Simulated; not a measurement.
# P6_3mc: 4 crystals compared

All 4 crystals share space group P6_3mc (No. 186) and the same kinds of sites, 4 atoms in the primitive cell. They are database entries and needn't be the stable phases. The set is a selection: crystals with unstable modes on a coarse mesh or in a metal were left out. Cells are relaxed by PAW under the functional.

Quantity: harmonic phonons by finite displacements (no LO-TO term; negative means unstable), on a 1×1×1 q mesh. Level: r²SCAN, all-electron LAPW, scalar-relativistic.

| crystal | cell (conventional) | k mesh | smearing (eV) |
| --- | --- | --- | --- |
| SiC | a = 3.075, c = 5.048 Å | 8×8×4 | none |
| MgTe | a = 4.577, c = 7.454 Å | 6×6×4 | none |
| ZnO | a = 3.235, c = 5.211 Å | 8×8×4 | none |
| ZnS | a = 3.806, c = 6.246 Å | 6×6×4 | none |

Task: Rank them by lowest optical at Γ, lowest first.
A. MgTe
B. SiC
C. ZnS
D. ZnO

Result: A (41.7 cm⁻¹), C (71.9 cm⁻¹), D (92.2 cm⁻¹), B (271 cm⁻¹).

All values:

```
crystal  highest mode (cm⁻¹)  lowest optical at Γ (cm⁻¹)
    SiC                  845                         271
   MgTe                  265                        41.7
    ZnO                  544                        92.2
    ZnS                  339                        71.9
```

Caveats: zone-boundary modes aren't tested; wurtzite ZnS is metastable at ambient conditions (ZnS).

Cost: 4 of the runs behind this (r2SCAN phonon) took 3.3 to 12 min of wall time each, on one thread of Arm Neoverse V1 or Arm Neoverse V2. Launch command: `dft run input.yaml --threads 1 --pin off --max-ram 3072MiB --backend cpu --events-out ev --progress --plain --runs-dir out`. The hosts were shared with other jobs. The program was a development build.
